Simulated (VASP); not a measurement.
TiNCl:

```
Ti N Cl
1.0
     3.25800    0.00000    0.00000
     0.00000    3.93700    0.00000
     0.00000    0.00000    7.80300
Ti N Cl
2 2 2
Direct
  0.00000 0.50000 0.10000
  0.50000 0.00000 0.90000
  0.50000 0.50000 0.95000
  0.00000 0.00000 0.05000
  0.50000 0.50000 0.33000
  0.00000 0.00000 0.67000
```

* Program: VASP 6.6.1
* Task: relaxation of cell and atoms
* Functional: PBE
* Dispersion: D3(BJ)
* Potentials or basis: VASP PAW PBE potentials, release 64 (Ti_sv, N, Cl)
* Cutoff: 600 eV
* k mesh: 8 × 8 × 4
* Occupations: gaussian, width 0.03 eV
* Spin: no spin polarisation

At the start: pressure -0.1 GPa; volume 16.68 Å³/atom.

Problem. How do energy, volume and symmetry change on relaxing?

Solution. Over 23 steps the energy falls by 2.5 meV/atom and the volume is 16.49 Å³/atom (-1.1 %); space group Pmmn (No. 59, to 0.05 Å).

Step by step:
```
step  energy change (eV)  largest force (eV/Å)  pressure (GPa)  volume (Å³)
   1              0.0000                0.4914           -0.14       100.09
   2             -0.0066                0.3756            0.37        99.87
   3             -0.0131                0.0565            0.15        99.96
   4             -0.0138                0.0181           -0.15       100.16
   5             -0.0138                0.0132           -0.19       100.18
   6             -0.0140                0.0282            0.01        99.97
   7             -0.0140                0.0270            0.00       100.00
   8             -0.0141                0.0265            0.02        99.89
   9             -0.0145                0.0245            0.12        99.57
  10             -0.0146                0.0208            0.32        98.94
  11             -0.0147                0.0225            0.26        99.21
  12             -0.0148                0.0188            0.19        99.20
  13             -0.0150                0.0284            0.03        99.18
  14             -0.0148                0.0612           -0.29        99.15
  15             -0.0150                0.0385           -0.06        99.17
  16             -0.0151                0.0323           -0.08        99.15
  17             -0.0152                0.0118           -0.04        99.07
  18             -0.0153                0.0133           -0.03        99.03
  19             -0.0152                0.0177           -0.04        99.01
  20             -0.0152                0.0199           -0.02        99.00
  21             -0.0152                0.0184           -0.02        99.01
  22             -0.0153                0.0131           -0.02        98.99
  23             -0.0153                0.0049           -0.01        98.96
```

Final structure:
```
Ti N Cl
1.0
     3.24886    0.00000    0.00000
     0.00000    3.93054    0.00000
     0.00000    0.00000    7.74931
Ti N Cl
2 2 2
Direct
  0.00000 0.50000 0.09946
  0.50000 0.00000 0.90054
  0.50000 0.50000 0.94980
  0.00000 0.00000 0.05020
  0.50000 0.50000 0.33539
  0.00000 0.00000 0.66461
```

The PBE+D3(BJ) cell relaxation behind this (6 atoms in its input) took 11 min of wall time on 2 MPI ranks of Intel Xeon 6975P-C (Granite Rapids). The command was `mpirun -np 2 vasp_std > vasp.out`. The host was shared with other jobs, which can slow a run.
